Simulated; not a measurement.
## AgRhO2: frozen-core PAW against all-electron methods

```xyz
4
Lattice="1.5592 0.9002 6.3331 -1.5592 0.9002 6.3331 0.0000 -1.8004 6.3331" Properties=species:S:1:pos:R:3 pbc="T T T"
Ag    0.0000    0.0000    0.0000
Rh    0.0000    0.0000    9.4997
O     0.0000    0.0000   16.8520
O     0.0000    0.0000    2.1474
```

Atoms are numbered in the order listed.

Structure from Materials Project entry mp-1018033 (possibly hypothetical), not relaxed further.

Levels of theory: DFT, PBEsol, PAW with the program's default frozen-core files, scalar-relativistic; DFT, PBEsol, all-electron LAPW, scalar-relativistic.

For PAW: a Γ-centred 9×9×9 k mesh, Fermi–Dirac smearing of 0.01 eV, cutoff 420 eV, no spin polarisation; the PAW files were made with PBE, and the program remakes their frozen cores for this functional. LAPW targets a basis error of 0.5 meV/atom. The runs share mesh, smearing and spin set-up. Plane-wave (PAW) pressures include the program's estimate of the Pulay term.

Stress and pressure are positive in compression.

Levels count from the top of the valence band.

PAW results:

| quantity | PAW |
| --- | --- |
| pressure (GPa) | -10.17 |
| stress xx (GPa) | -9.77 |
| stress zz (GPa) | -10.98 |
| force on O3, z (eV/Å) | -0.348 |
| band gap (eV) | 0.357 |
| highest filled level at T (eV) | -0.038 |
| lowest empty level at T (eV) | 1.888 |
| highest filled level at S2 (eV) | -0.022 |
| lowest empty level at S2 (eV) | 1.971 |
| highest filled level at H2 (eV) | -0.013 |
| lowest empty level at H2 (eV) | 1.988 |

Task: What does all-electron LAPW give for the same quantities?

Result: 
```csv
quantity,LAPW
pressure (GPa),-10.16
stress xx (GPa),-9.76
stress zz (GPa),-10.95
"force on O3, z (eV/Å)",-0.353
band gap (eV),0.355
highest filled level at T (eV),-0.041
lowest empty level at T (eV),1.885
highest filled level at S2 (eV),-0.022
lowest empty level at S2 (eV),1.970
highest filled level at H2 (eV),-0.013
lowest empty level at H2 (eV),1.986
```

Timing: of two timed runs behind this (inputs of 4 atoms), the shorter took 35 s of wall time and the longer 2.7 min, on one thread of Arm Neoverse V2. Launch command: `dft run input.yaml --threads 1 --pin off --max-ram 4096MiB --backend cpu --events-out ev --progress --plain --runs-dir out`. The hosts were shared with other jobs. The program was a development build.
